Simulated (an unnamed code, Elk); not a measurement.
# What spin–orbit coupling does to the bands of ScS

```
CELL_PARAMETERS angstrom
0.00000 2.58300 2.58300
2.58300 0.00000 2.58300
2.58300 2.58300 0.00000
ATOMIC_POSITIONS crystal
Sc 0.50000 0.50000 0.50000
S 0.00000 0.00000 0.00000
```

Atom numbers follow the list: Sc1, S2.

The cell is COD entry 1539525, as deposited and not checked against the literature; nothing was relaxed.

Spin polarisation is left out, and whether a magnetic state lies lower isn't shown here.

All numbers are computed: DFT, PBE, all-electron APW+lo, Dirac cores, scalar-relativistic bands (Elk 11.2.3 with local patches); DFT, PBE, all-electron APW+lo, Dirac cores, scalar-relativistic bands with second-variational spin-orbit coupling (Elk 11.2.3 with local patches).

Settings: a Γ-centred 8×8×8 k mesh, Fermi–Dirac smearing of 0.0272 eV, R·Kmax = 8 on the mean sphere radius, lmax = 10, no spin polarisation; Elk's stock basis has no local orbital for empty d or f shells, so empty levels can lie too high; the unnamed code's LAPW agrees with Elk's plain run of this crystal in finding no gap (where the two part, Elk's levels and gaps are left out).

Levels between -4 and 3 eV, each run counted from its own valence-band top where it has a gap, else its Fermi level. Scalar levels are listed once for both spins; with the coupling every spinor state is counted. Levels near the edges of the range can cross them.

Task: At Γ (0.000, 0.000, 0.000) the scalar-relativistic levels are -3.03 (×3), -0.32 (×3), 0.22 (×2), 2.64. What are they with spin–orbit coupling?

Result: -3.10 (×2), -3.00 (×4), -0.32 (×4), -0.31 (×2), 0.22 (×4), 2.64 (×2).

Task: At W (0.500, 0.250, 0.750) the scalar-relativistic levels are 0.80 (×2), 2.01, 2.32, 2.40. What are they with spin–orbit coupling?

Result: 0.79 (×2), 0.81 (×2), 2.01 (×2), 2.32 (×2), 2.40 (×2).

Task: At K (0.375, 0.375, 0.750) the scalar-relativistic levels are -0.49, 1.98, 2.16, 2.48, 2.48. What are they with spin–orbit coupling?

Result: -0.49 (×2), 1.98 (×2), 2.16 (×2), 2.48 (×2), 2.48 (×2).

Wall time of the runs with 2 atoms in the input: unnamed code, 19 s. They ran on one thread (processor not recorded). The unnamed code was a development build.
